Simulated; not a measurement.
# Al (Im-3m): further runs

Aim: see how the results for Al move with the level of theory and the settings. Levels: PBEsol+D3(BJ), PBEsol+D4, RPBE+D3(BJ). Tasks: relaxation of cell and atoms.

All numbers are computed with an electronic-structure code; they aren't measurements. Logs are shortened: lines on timing, memory, paths and dates and some standing lists are left out, and cuts for length are marked.

**1. The structure**

Symmetry: Im-3m, No. 229, cubic system. The conventional cell has a = 3.182 Å, b = 3.182 Å, c = 3.182 Å, α = 90.00°, β = 90.00°, γ = 90.00°. Al (site symmetry m-3m) has 8 Al at 2.76 Å as nearest neighbours.

This isn't the form of Al at room conditions, which is fcc.

**2. Relaxation of cell and atoms, PBEsol+D3(BJ)**

Contents of input.yaml:

```yaml
crystal:
  lattice:
    - [-1.59121869, 1.59121869, 1.59121869]
    - [1.59121869, -1.59121869, 1.59121869]
    - [1.59121869, 1.59121869, -1.59121869]
  atoms:
    - { symbol: Al, position: [0.0, 0.0, 0.0] }
hamiltonian:
  xc: pbesol
  pseudopotentials: { kind: paw }
  dispersion: d3bj
kpoints:
  mp_grid: { grid: [12, 12, 12] }
scf:
  occupations: { method: fermi_dirac, width: 0.05 }
output:
  forces: true
  stress: true
  eigenvalues: true
relax:
  f_tol: 0.01
  max_steps: 40
  cell: { stress_tol: 0.05 }
```

Potentials or basis: built-in PAW.

Command:

```sh
$ dft run input.yaml --threads 2 --pin off --max-ram 5632MiB --backend cpu --events-out ev --progress --plain --runs-dir out
```

Output:

```text
Warning: RAYON_NUM_THREADS=2 ignored (pool sized by the plan → 2); use --threads N
Engine: dft, aarch64-unknown-linux-gnu
Pseudopotentials: kind: paw
Pseudopotential: Al, paw, valence charge 3, recommended cutoff 420 eV (normal), Al.paw
Functional definition: PBEsol
  exchange = pbesol_x
  correlation = pbesol_c
Crystal: 1 atoms, lattice volume = 16.116 Å³
Basis set: ecut = 420 eV, 321 PW (Γ), exchange–correlation on 40×40×40 points (8 copies of the dense FFT grid, shifted against one another)
Bands: 6, of which v1, the nominal top of the filled ones, is band 2 counted from 1 (1 counted from 0)
Symmetry: 48 space group operations
Space group: Im-3m (ITA 229), of the structure as read, at distance tolerance 2.5e-5 Å
k-points: 72 of 1728
Non-local potential: Al, projectors of the file, l = 0: 2, l = 1: 2, l = 2: 1
PAW form: soft (Blöchl's): semilocal exchange-correlation on the pseudo side does not see the compensation charge
PAW frozen core: Al, regenerated for the run's functional, and the local potential with it (the file was generated under x = pbe(κ = 0.804, μ = 0.2195149727645171), c = pbe(β = 0.06672455060314922))
PAW one-centre angular grid: Al, 110 points (default); XC on 64 Gauss nodes
Initial density: superposition of atomic densities (neutral atoms: chi_scale 0, normalization atom), corrected by the library's trained network
Initial wavefunctions: pseudopotential atomic-orbital guess
Functional: x = pbesol(κ = 0.804, μ = 0.12345679012345678), c = pbesol(β = 0.046)
SCF iter   1: F=—  HF=-524.769014 eV  |F-HF|=—  |Δ(HF+E_count)|=         —  Δρ=4.30e-4  dr2=8.12e-6  ethr=1.77e-3  ⟨swp⟩=4.6  Hψ=3864  notcnv=0
preconditioner: auto → none  [metal: Δε(μ)=0.059 eV  Ē_g=13.418 eV  σ=0.050 eV  W_gap=0.28  n_scr=0 (ndim 8)  ℏωp=16.0 eV  f_vac=0.000  D(μ)=0.50/eV (n_scr^D=0)]
SCF iter   2: F=—  HF=-524.769019 eV  |F-HF|=—  |Δ(HF+E_count)|=   5.61e-6  Δρ=2.15e-4  dr2=1.82e-6  ethr=2.71e-7  ⟨swp⟩=2.0  Hψ=1113  notcnv=0
iter 3 did not close the SCF: its close was put off for the readings that it lacked (scf_convergence_deferred on its scf_iter line)
SCF iter   3: F=-524.769020 eV  HF=-524.769020 eV  |F-HF|=5.47e-9  |Δ(HF+E_count)|=   2.69e-7  Δρ=1.30e-5  dr2=2.15e-8  ethr=6.08e-8  ⟨swp⟩=2.1  Hψ=527  notcnv=0
iter 4 did not close the SCF: its close was put off for the readings that it lacked (scf_convergence_deferred on its scf_iter line)
SCF iter   4: F=-524.769020 eV  HF=-524.769020 eV  |F-HF|=2.73e-11  |Δ(HF+E_count)|=   4.69e-9  Δρ=1.20e-6  dr2=6.49e-11  ethr=7.17e-10  ⟨swp⟩=1.3  Hψ=442  notcnv=0
iter 5 did not close the SCF: its close was put off for the readings that it lacked (scf_convergence_deferred on its scf_iter line)
SCF iter   5: F=-524.769020 eV  HF=-524.769020 eV  |F-HF|=2.73e-12  |Δ(HF+E_count)|=  3.64e-12  Δρ=1.24e-7  dr2=2.03e-12  ethr=2.16e-12  ⟨swp⟩=2.2  Hψ=525  notcnv=0
SCF iter   6: F=-524.769020 eV  HF=-524.769020 eV  |F-HF|=2.27e-13  |Δ(HF+E_count)|=  2.73e-12  Δρ=7.31e-9  dr2=7.40e-15  ethr=1.00e-12  ⟨swp⟩=1.9  Hψ=1403  notcnv=0
SCF 1 converged in 6 iterations: F = -524.769020 eV  dr2 = 7.40e-15
relax step   1: F+E_penalty+E_count = -524.76901950 eV  Δ(F+E_penalty+E_count) = +0.000e0 eV  max|allowed force component| = 0.000e0 eV/Å  Δτ_max = 0.0000 Å  P = -1.050 GPa  Ω = 16.116 Å³  (6 SCF iters, dr2 threshold 1.00e-7 eV, accepted)
Crystal: 1 atoms, lattice volume = 15.903 Å³
Initial density: handed on by an earlier stage of this run
Initial wavefunctions: those handed on with the density
iter 1 solved again at ethr=7.61e-7 eV; its pass at ethr=3.10e-3 eV (dr2=2.28e-5 eV) is discarded
SCF iter   1: F=—  HF=-524.769827 eV  |F-HF|=—  |Δ(HF+E_count)|=         —  Δρ=3.75e-4  dr2=2.49e-5  ethr=7.61e-7  ⟨swp⟩=2.3  Hψ=4230  notcnv=0
preconditioner: auto → none  [metal: Δε(μ)=0.037 eV  Ē_g=13.534 eV  σ=0.050 eV  W_gap=0.18  n_scr=0 (ndim 8)  ℏωp=16.1 eV  f_vac=0.000  D(μ)=0.51/eV (n_scr^D=0)]
SCF iter   2: F=—  HF=-524.769809 eV  |F-HF|=—  |Δ(HF+E_count)|=   1.83e-5  Δρ=1.76e-4  dr2=5.41e-6  ethr=7.61e-7  ⟨swp⟩=1.0  Hψ=432  notcnv=0
SCF iter   3: F=-524.769802 eV  HF=-524.769802 eV  |F-HF|=8.72e-11  |Δ(HF+E_count)|=   6.58e-6  Δρ=3.15e-6  dr2=9.70e-10  ethr=3.33e-9  ⟨swp⟩=3.2  Hψ=1476  notcnv=0
SCF 2 converged in 3 iterations: F = -524.769802 eV  dr2 = 9.70e-10
relax step   2: F+E_penalty+E_count = -524.76980227 eV  Δ(F+E_penalty+E_count) = -7.828e-4 eV  max|allowed force component| = 0.000e0 eV/Å  Δτ_max = 0.0000 Å  P = -0.012 GPa  Ω = 15.903 Å³  energy of the carried Pulay correction = +7.030e-5 eV  (3 SCF iters, dr2 threshold 1.00e-7 eV, accepted)
Initial wavefunctions: pseudopotential atomic-orbital guess (no wavefunctions were taken with the density)
iter 1 solved again at ethr=1.04e-10 eV; its pass at ethr=3.10e-3 eV (dr2=3.13e-9 eV) is discarded
SCF iter   1: F=—  HF=-524.769731 eV  |F-HF|=—  |Δ(HF+E_count)|=         —  Δρ=1.00e-5  dr2=2.01e-9  ethr=1.04e-10  ⟨swp⟩=3.5  Hψ=5340  notcnv=0
SCF iter   2: F=—  HF=-524.769734 eV  |F-HF|=—  |Δ(HF+E_count)|=   3.34e-6  Δρ=5.27e-6  dr2=6.47e-10  ethr=6.71e-11  ⟨swp⟩=2.0  Hψ=541  notcnv=0
SCF iter   3: F=—  HF=-524.769734 eV  |F-HF|=—  |Δ(HF+E_count)|=   1.44e-9  Δρ=4.29e-7  dr2=1.13e-11  ethr=2.16e-11  ⟨swp⟩=2.0  Hψ=524  notcnv=0
SCF iter   4: F=-524.769734 eV  HF=-524.769734 eV  |F-HF|=0.00e0  |Δ(HF+E_count)|=  6.48e-12  Δρ=8.17e-8  dr2=6.68e-13  ethr=1.00e-12  ⟨swp⟩=4.0  Hψ=1082  notcnv=0
SCF 3 converged in 4 iterations: F = -524.769734 eV  dr2 = 6.68e-13
relax step   3: F+E_penalty+E_count = -524.76973391 eV  Δ(F+E_penalty+E_count) = +6.835e-5 eV  max|allowed force component| = 0.000e0 eV/Å  Δτ_max = 0.0000 Å  P = -0.022 GPa  Ω = 15.903 Å³  stress off target by 2.18e-2 GPa  SCF on the basis re-selected at this cell (its energy is not comparable with the rows above)  (4 SCF iters)
basis re-selected at this cell: Δ(F+E_penalty+E_count) = +6.835e-5 eV, ΔP = -0.010 GPa vs the last step (what re-selecting the basis moved, of the pressure what is left beyond the Pulay correction that the steps carried, after the strain that the cell walked since its last selection, with what the two solves' SCF thresholds leave and, on support functions, any second-order correction that the steps lacked; it is no measure of the basis error at this ecutwfc). This SCF's stress stands 2.18e-2 GPa from its target on what of the cell is left free (relax.cell.stress_tol is 5.00e-2 GPa) and its largest allowed force component is 0.00e0 eV/Å (relax.f_tol is 1.00e-2 eV/Å): within both
SCF converged after 4 iterations
Free energy (F): -524.769734 eV
Harris-Foulkes:  -524.769734 eV  (|F-HF|=0.00e0)
Internal energy: -524.765549 eV  (E = F + TS)
E sigma→0 (E₀):  -524.767641 eV
Entropy (-TS):   -0.004185 eV (-4.185 meV/atom)
Fermi energy:    8.259414 eV
--- Per-component energies (eV) ---
  E_band       = 11.334743
  E_kinetic    = 23.330057
  E_local      = 10.369901  (includes V_loc(G=0)·N_el)
  E_nonlocal   = 10.619856
  E_hartree    = 0.072585
  E_xc         = -39.644164
  E_vxc        = -29.451784  (∫ρ·V_xc dr)
  E_paw        = -454.774243  (= ΣΔE_a)
  E_vpaw       = -3.678455  (= ΣTr[D̂ρ^β])
  E_aug_tail   = -0.000002  (compensation charges beyond the density's cutoff)
  E_ewald      = -74.428746
  E_disp       = -0.329931  (pairwise vdW)
  E_core_change = 0.019139  (= ΣΔE_core)
  E_smearing   = -0.004185  (= −TS)
  E_closure    = 0.000000  (closes the sum)
  Σ components = -524.769734   (vs F -524.769734, Δ=0.00e0)
--- Forces (eV/Å), atoms counted from 1 ---
  atom   1  Al    -0.00000000     0.00000000    -0.00000000
  max |Σ_I F_I| component: 3.70e-32 eV/Å
--- Stress (GPa, compression-positive) ---
       -0.021836      -0.000000       0.000000
        0.000000      -0.021836      -0.000000
       -0.000000      -0.000000      -0.021836
  P = ⅓ Tr σ = -0.0218 GPa (-0.218 kbar)
--- Band table (eV; the first three rows and the last of 72) ---
  k-point 0: bands = ["-3.1034", "21.6353", "21.6353", "21.6353", "23.4827", "23.4827"]
  k-point 1: bands = ["-2.8988", "19.5392", "20.5626", "20.8832", "22.5982", "23.5310"]
  k-point 2: bands = ["-2.2869", "16.0823", "19.2062", "19.5222", "21.2310", "22.3908"]
  k-point 71: bands = ["10.2039", "10.2039", "10.2039", "11.1808", "11.1808", "14.3011"]
--- Relaxed structure (2 steps of the walk, 2 accepted, 1 SCFs on fresh bases) ---
  F+E_penalty+E_count = -524.76973391 eV   max|allowed force component| = 0.000e0 eV/Å   (the final SCF, on the basis selected at the relaxed cell)
  cell:  # Å, volume = 15.9027 Å³
    - [-1.5841763650133465, 1.5841763650133465, 1.5841763650133465]
    - [1.5841763650133465, -1.5841763650133465, 1.5841763650133465]
    - [1.5841763650133465, 1.5841763650133465, -1.5841763650133465]
  atoms:
    - { symbol: Al, position: [0.0, 0.0, 0.0] }
```

It took 1 s on 2 threads of Arm Neoverse V2, shared host; peak memory 0.25 GiB.

What came out:

| Property | Result |
| --- | --- |
| Free energy | -524.7697 eV |
| Relaxed volume | 15.90 Å³/atom |
| Relaxed cell | a = 2.744 Å, b = 2.744 Å, c = 2.744 Å, α = 109.47°, β = 109.47°, γ = 109.47° |
| Space group after relaxing (to 0.05 Å) | Im-3m (No. 229) |
| Energy gained by relaxing | 0.7 meV/atom |
| Ionic steps | 3 |
| Pressure after relaxing | 0.0 GPa |
| Band gap on the k mesh | none (metal or under the smearing width) |

Step by step:
| step | energy change (eV) | largest force (eV/Å) | volume (Å³) |
| --- | --- | --- | --- |
| 1 | 0.0000 | 0.0000 | 16.12 |
| 2 | -0.0008 | 0.0000 | 15.90 |
| 3 | -0.0007 | 0.0000 | 15.90 |

Final structure:
```
Al
1.0
    -1.58418    1.58418    1.58418
     1.58418   -1.58418    1.58418
     1.58418    1.58418   -1.58418
Al
1
Direct
  0.00000 0.00000 0.00000
```

Levels at points of the mesh, in eV from the Fermi level:
```
              k point  band 1  band 2  band 3  band 4  band 5
   (0.00, 0.00, 0.00)  -11.36   13.38   13.38   13.38   15.22
  (0.00, 0.00, -0.50)   -4.44   -3.89    8.31    8.45   10.24
(-0.50, -0.50, -0.50)    1.94    1.94    1.94    2.92    2.92
```

Caveat: the plane-wave basis is chosen anew once the cell has moved, so the energies of steps on either side of that aren't comparable; pairwise dispersion overbinds metals, which lowers pressure and volume; the PAW data sets come from PBE, with cores solved anew for the run's functional, which leaves a small shift of forces and pressure.

**3. Relaxation of cell and atoms, PBEsol+D4**

input.yaml: that of step 2 with these lines changed.

```diff
@@ -10,3 +10,3 @@
   pseudopotentials: { kind: paw }
-  dispersion: d3bj
+  dispersion: d4
 kpoints:
@@ -19,2 +19,6 @@
   eigenvalues: true
+  write_density: true
+  write_potential: true
+  elf: true
+  volumetric_format: npy
 relax:
```

Potentials or basis: built-in PAW.

Command:

```sh
$ dft run input.yaml --threads 2 --pin off --max-ram 5632MiB --backend cpu --events-out ev --progress --plain --runs-dir out
```

Run time: 1.2 s. Hardware: 2 threads of Arm Neoverse V2, shared host; peak memory 0.26 GiB.

It converged, with:

```yaml
Free_energy: -524.6484 eV
Relaxed_volume: 16.18 Å³/atom
Relaxed_cell: a = 2.760 Å, b = 2.760 Å, c = 2.760 Å, α = 109.47°, β = 109.47°, γ = 109.47°
Space_group_after_relaxing_to_0.05_Å: Im-3m (No. 229)
Energy_gained_by_relaxing: 0.1 meV/atom
Ionic_steps: 3
Pressure_after_relaxing: 0.0 GPa
Band_gap_on_the_k_mesh: none (metal or under the smearing width)
```

Final structure:
```xyz
1
Lattice="-1.5934 1.5934 1.5934 1.5934 -1.5934 1.5934 1.5934 1.5934 -1.5934" Properties=species:S:1:pos:R:3 pbc="T T T"
Al    0.0000    0.0000    0.0000
```

Levels at points of the mesh, in eV from the Fermi level:
```csv
k point,band 1,band 2,band 3,band 4
"(0.00, 0.00, 0.00)",-11.23,13.28,13.28,13.28
"(0.00, 0.00, -0.50)",-4.36,-3.86,8.28,8.32
"(-0.50, -0.50, -0.50)",1.92,1.92,1.92,2.96
```

Caveat: the plane-wave basis is chosen anew once the cell has moved, so the energies of steps on either side of that aren't comparable; pairwise dispersion overbinds metals, which lowers pressure and volume; the PAW data sets come from PBE, with cores solved anew for the run's functional, which leaves a small shift of forces and pressure.

**4. Relaxation of cell and atoms, RPBE+D3(BJ)**

input.yaml: that of step 3 with these lines changed.

```diff
@@ -8,5 +8,5 @@
 hamiltonian:
-  xc: pbesol
+  xc: rpbe
   pseudopotentials: { kind: paw }
-  dispersion: d4
+  dispersion: d3bj
 kpoints:
@@ -19,6 +19,2 @@
   eigenvalues: true
-  write_density: true
-  write_potential: true
-  elf: true
-  volumetric_format: npy
 relax:
```

Potentials or basis: built-in PAW.

Command:

```sh
$ dft run input.yaml --threads 2 --pin off --max-ram 5632MiB --backend cpu --events-out ev --progress --plain --runs-dir out
```

Output:

```text
Warning: RAYON_NUM_THREADS=2 ignored (pool sized by the plan → 2); use --threads N
[... 3 set-up lines as earlier in the session ...]
Functional definition: RPBE
  parameter kappa = 0.804
  parameter beta = 0.06672455060314922
  exchange = rpbe_x(kappa = kappa, mu = beta*pi^2/3)
  correlation = pbe_c(beta = beta)
Crystal: 1 atoms, lattice volume = 16.116 Å³
Basis set: ecut = 420 eV, 321 PW (Γ), exchange–correlation on 40×40×40 points (8 copies of the dense FFT grid, shifted against one another)
Bands: 6, of which v1, the nominal top of the filled ones, is band 2 counted from 1 (1 counted from 0)
[... 2 set-up lines as earlier in the session ...]
k-points: 72 of 1728
[... 6 set-up lines as earlier in the session ...]
Functional: x = rpbe, c = pbe(β = 0.06672455060314922)
SCF iter   1: F=—  HF=-542.146313 eV  |F-HF|=—  |Δ(HF+E_count)|=         —  Δρ=2.32e-3  dr2=8.58e-4  ethr=1.77e-3  ⟨swp⟩=4.4  Hψ=3778  notcnv=0
preconditioner: auto → none  [metal: Δε(μ)=0.029 eV  Ē_g=13.475 eV  σ=0.050 eV  W_gap=0.14  n_scr=0 (ndim 8)  ℏωp=16.0 eV  f_vac=0.000  D(μ)=0.52/eV (n_scr^D=0)]
SCF iter   2: F=—  HF=-542.146069 eV  |F-HF|=—  |Δ(HF+E_count)|=   2.43e-4  Δρ=1.08e-3  dr2=1.83e-4  ethr=2.86e-5  ⟨swp⟩=1.0  Hψ=1009  notcnv=0
SCF iter   3: F=—  HF=-542.146013 eV  |F-HF|=—  |Δ(HF+E_count)|=   5.67e-5  Δρ=2.05e-5  dr2=2.63e-8  ethr=6.08e-6  ⟨swp⟩=2.0  Hψ=520  notcnv=0  defer=1
SCF iter   4: F=—  HF=-542.146007 eV  |F-HF|=—  |Δ(HF+E_count)|=   5.79e-6  Δρ=3.10e-6  dr2=6.10e-10  ethr=8.78e-10  ⟨swp⟩=2.1  Hψ=531  notcnv=0  defer=1
iter 5 did not close the SCF: its close was put off for the readings that it lacked (scf_convergence_deferred on its scf_iter line)
SCF iter   5: F=-542.146007 eV  HF=-542.146007 eV  |F-HF|=2.27e-13  |Δ(HF+E_count)|=   1.02e-9  Δρ=1.40e-7  dr2=2.55e-12  ethr=2.03e-11  ⟨swp⟩=2.0  Hψ=526  notcnv=0  defer=1
SCF iter   6: F=-542.146007 eV  HF=-542.146007 eV  |F-HF|=1.14e-13  |Δ(HF+E_count)|=  1.14e-13  Δρ=3.42e-9  dr2=3.68e-16  ethr=1.00e-12  ⟨swp⟩=2.1  Hψ=1407  notcnv=0
SCF 1 converged in 6 iterations: F = -542.146007 eV  dr2 = 3.68e-16
[... 55 lines left out ...]
SCF 7 converged in 2 iterations: F = -542.298895 eV  dr2 = 9.05e-12
relax step   7: F+E_penalty+E_count = -542.29889533 eV  Δ(F+E_penalty+E_count) = +6.317e-6 eV  max|allowed force component| = 0.000e0 eV/Å  Δτ_max = 0.0000 Å  P = -0.001 GPa  Ω = 13.501 Å³  stress off target by 9.84e-4 GPa  SCF on the basis re-selected at this cell (its energy is not comparable with the rows above)  (2 SCF iters)
basis re-selected at this cell: Δ(F+E_penalty+E_count) = +6.317e-6 eV, ΔP = -0.001 GPa vs the last step (what re-selecting the basis moved, of the pressure what is left beyond the Pulay correction that the steps carried, after the strain that the cell walked since its last selection, with what the two solves' SCF thresholds leave and, on support functions, any second-order correction that the steps lacked; it is no measure of the basis error at this ecutwfc). This SCF's stress stands 9.84e-4 GPa from its target on what of the cell is left free (relax.cell.stress_tol is 5.00e-2 GPa) and its largest allowed force component is 0.00e0 eV/Å (relax.f_tol is 1.00e-2 eV/Å): within both
SCF converged after 2 iterations
Free energy (F): -542.298895 eV
Harris-Foulkes:  -542.298895 eV  (|F-HF|=1.21e-11)
Internal energy: -542.294844 eV  (E = F + TS)
E sigma→0 (E₀):  -542.296870 eV
Entropy (-TS):   -0.004051 eV (-4.051 meV/atom)
Fermi energy:    10.320168 eV
--- Per-component energies (eV) ---
  E_band       = 15.970952
  E_kinetic    = 26.117321
  E_local      = 13.352641  (includes V_loc(G=0)·N_el)
  E_nonlocal   = 10.614853
  E_hartree    = 0.148228
  E_xc         = -41.218595
  E_vxc        = -30.652930  (∫ρ·V_xc dr)
  E_paw        = -470.471678  (= ΣΔE_a)
  E_vpaw       = -3.757390  (= ΣTr[D̂ρ^β])
  E_aug_tail   = -0.000002  (compensation charges beyond the density's cutoff)
  E_ewald      = -78.604247
  E_disp       = -2.216105  (pairwise vdW)
  E_core_change = -0.017261  (= ΣΔE_core)
  E_smearing   = -0.004051  (= −TS)
  E_closure    = 0.000000  (closes the sum)
  Σ components = -542.298895   (vs F -542.298895, Δ=0.00e0)
--- Forces (eV/Å), atoms counted from 1 ---
  atom   1  Al     0.00000000    -0.00000000     0.00000000
  max |Σ_I F_I| component: 6.16e-32 eV/Å
--- Stress (GPa, compression-positive) ---
       -0.000984      -0.000000       0.000000
       -0.000000      -0.000984       0.000000
       -0.000000      -0.000000      -0.000984
  P = ⅓ Tr σ = -0.0010 GPa (-0.010 kbar)
--- Band table (eV; the first three rows and the last of 72) ---
  k-point 0: bands = ["-2.2823", "24.7923", "24.7923", "24.7923", "28.1688", "28.1688"]
  k-point 1: bands = ["-2.0544", "22.7209", "23.9087", "24.0133", "26.5482", "26.8904"]
  k-point 2: bands = ["-1.3734", "18.9183", "22.3473", "22.7582", "24.8718", "26.0222"]
  k-point 71: bands = ["12.6038", "12.6038", "12.6038", "12.8931", "12.8931", "18.7358"]
--- Relaxed structure (5 steps of the walk, 5 accepted, 2 SCFs on fresh bases) ---
  F+E_penalty+E_count = -542.29889533 eV   max|allowed force component| = 0.000e0 eV/Å   (the final SCF, on the basis selected at the relaxed cell)
  cell:  # Å, volume = 13.5006 Å³
    - [-1.5000240523004944, 1.5000240523004944, 1.5000240523004944]
    - [1.5000240523004944, -1.5000240523004944, 1.5000240523004944]
    - [1.5000240523004944, 1.5000240523004944, -1.5000240523004944]
  atoms:
    - { symbol: Al, position: [0.0, 0.0, 0.0] }
```

It took 2.1 s on 2 threads of Arm Neoverse V2, shared host; peak memory 0.25 GiB.

What came out:

- Free energy: -542.2989 eV
- Relaxed volume: 13.50 Å³/atom
- Relaxed cell: a = 2.598 Å, b = 2.598 Å, c = 2.598 Å, α = 109.47°, β = 109.47°, γ = 109.47°
- Space group after relaxing (to 0.05 Å): Im-3m (No. 229)
- Energy gained by relaxing: 152.9 meV/atom
- Ionic steps: 7
- Pressure after relaxing: 0.0 GPa
- Band gap on the k mesh: none (metal or under the smearing width)

The path:
```
step  energy change (eV)  largest force (eV/Å)  volume (Å³)
   1              0.0000                0.0000        16.12
   2             -0.1494                0.0000        13.87
   3             -0.1531                0.0000        13.40
   4             -0.1534                0.0000        13.51
   5             -0.1529                0.0000        13.51
   6             -0.1529                0.0000        13.50
   7             -0.1529                0.0000        13.50
```

Final structure:
```yaml
crystal:
  lattice:
    - [-1.50002, 1.50002, 1.50002]
    - [1.50002, -1.50002, 1.50002]
    - [1.50002, 1.50002, -1.50002]
  atoms:
    - { symbol: Al, position: [0.00000, 0.00000, 0.00000] }
```

Caveat: the volume moved by over 15 %; the plane-wave basis is chosen anew once the cell has moved, so the energies of steps on either side of that aren't comparable; pairwise dispersion overbinds metals, which lowers pressure and volume; the PAW data sets come from PBE, with cores solved anew for the run's functional, which leaves a small shift of forces and pressure.

**5. The runs side by side**

| level | gap on the mesh (eV) | pressure (GPa) | relaxed volume (Å³/atom) |
| --- | --- | --- | --- |
| PBEsol+D3(BJ) | none | 0.0 | 15.90 |
| PBEsol+D4 | none | 0.0 | 16.18 |
| RPBE+D3(BJ) | none | 0.0 | 13.50 |

Alike in all rows: task relaxation of cell and atoms; potentials or basis built-in PAW; no spin polarisation; cell relaxed; k mesh 12 × 12 × 12; cutoff (eV) 420; smearing fermi-dirac 0.05 eV.

Caveats: the plane-wave basis is chosen anew once the cell has moved, so the energies of steps on either side of that aren't comparable; pairwise dispersion overbinds metals, which lowers pressure and volume; the PAW data sets come from PBE, with cores solved anew for the run's functional, which leaves a small shift of forces and pressure; the volume moved by over 15 % (some runs).

Absolute energies hang on the potentials; compare differences alone.
